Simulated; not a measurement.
Level of theory: DFT PBE, scalar-relativistic, plane waves, PAW. All cells share a 420 eV cutoff and Γ-centred k meshes spaced at most about 0.3 Å⁻¹ (about 0.25 or finer for metals, 2π included). No spin polarisation.

Each guess is relaxed in cell and atoms at zero pressure, on a coarse mesh first where it starts far from rest and then on a converged one. The steps can't lower the symmetry of the start, but it can rise. Energies are static (0 K, no zero-point motion).

This guess for ZrC isn't its lowest structure:

```
CELL_PARAMETERS angstrom
3.83100 0.00000 0.00000
0.00000 3.83100 0.00000
0.00000 0.00000 5.41785
ATOMIC_POSITIONS crystal
Zr 0.50000 0.50000 0.25000
Zr 0.50000 0.50000 0.75000
C 0.00000 0.50000 0.00000
C 0.50000 0.00000 0.50000
```

Q: What does it relax into?

A: P4_2/mmc at 19.9 Å³/atom → P4_2/mmc at 16.7 Å³/atom. Conventional cell: a = 3.298 Å, c = 6.158 Å. Zr has 4 C at 2.26 Å and 2 Zr at 3.08 Å; around C lie 4 Zr at 2.26 Å.

```xyz
4
Lattice="3.2983 0.0000 0.0000 0.0000 3.2983 0.0000 0.0000 0.0000 6.1576" Properties=species:S:1:pos:R:3 pbc="T T T"
Zr    1.6492    1.6492    1.5394
Zr    1.6492    1.6492    4.6182
C     0.0000    1.6492    0.0000
C     1.6492    0.0000    3.0788
```

Q: How far does this end lie above the lowest form of ZrC relaxed in the same way, and what is that form?

A: It lies 1.02 eV/atom above the lowest of the 7 forms computed, a structure that the Crystallography Open Database (COD) lists, of the rock salt type. Space group Fm-3m (No. 225), cubic, a = 4.709 Å. Zr is surrounded by 6 C at 2.35 Å; C is surrounded by 6 Zr at 2.35 Å. That form has 13.1 Å³/atom and no gap on its mesh, nor has the guess's end. Counting C atoms around Zr (those within 1.25 times the shortest such distance or 1.15 times the sum of covalent radii), the guess's end has Zr 4 and the lowest form has Zr 6.

Some candidate types were left out of the draw beforehand, so a known form may be missing.
